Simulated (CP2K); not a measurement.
GaCuSe2:

```
Se Ga Cu
1.0
     6.79561    0.00000    0.00000
     2.14933    6.44676    0.00000
    -4.47247   -3.22338    3.97330
Se Ga Cu
4 2 2
Direct
  0.12562 0.62500 0.00062
  0.87500 0.87438 0.49938
  0.62438 0.12500 0.99938
  0.37500 0.37562 0.50062
  0.25000 0.75000 0.50000
  0.50000 0.50000 0.00000
  0.75000 0.25000 0.50000
  0.00000 0.00000 0.00000
```

Base run:

| Quantity | Value |
| --- | --- |
| Program | CP2K 2026.2 |
| Functional | PBEsol |
| Potentials or basis | POTENTIAL_UZH Se GTH-PBE-q6, Ga GTH-PBE-q13, Cu GTH-PBE-q11; TZVP-MOLOPT-PBE-GTH basis |
| Density cutoff | 6123 eV |
| k mesh | 7 × 7 × 7 |
| Occupations | fermi-dirac, width 0.05 eV |
| Spin | no spin polarisation |

Its results: band gap on the k mesh none (metal or under the smearing width); pressure 0.9 GPa.

Q: The run is repeated on the same cell with these changes: functional from PBEsol to PBE; eps_default from 1.0E-10 to 1.0E-9. What comes out?

A: Band gap on the k mesh 0.15 eV, direct; pressure 3.9 GPa.

Caveats: the basis of atomic orbitals isn't converged, which shifts pressures, moduli and gaps; the potentials were made for another functional, which shifts forces and pressure (some runs); the run has no spin polarisation (some runs).

Not every run made on this cell is shown here.

Wall time of the runs with 8 atoms in the input: PBE band structure, 91 s on 3 MPI ranks of Arm Neoverse V1; PBEsol single point, 2.5 min on 3 MPI ranks of Arm Neoverse N1. Launch command of the longer: `OMP_NUM_THREADS=1 mpirun -n 3 cp2k.psmp -i gacuse2_scf.inp -o gacuse2_scf.out`. The times give a sense of scale, and aren't a controlled comparison. The hosts were shared with other jobs.
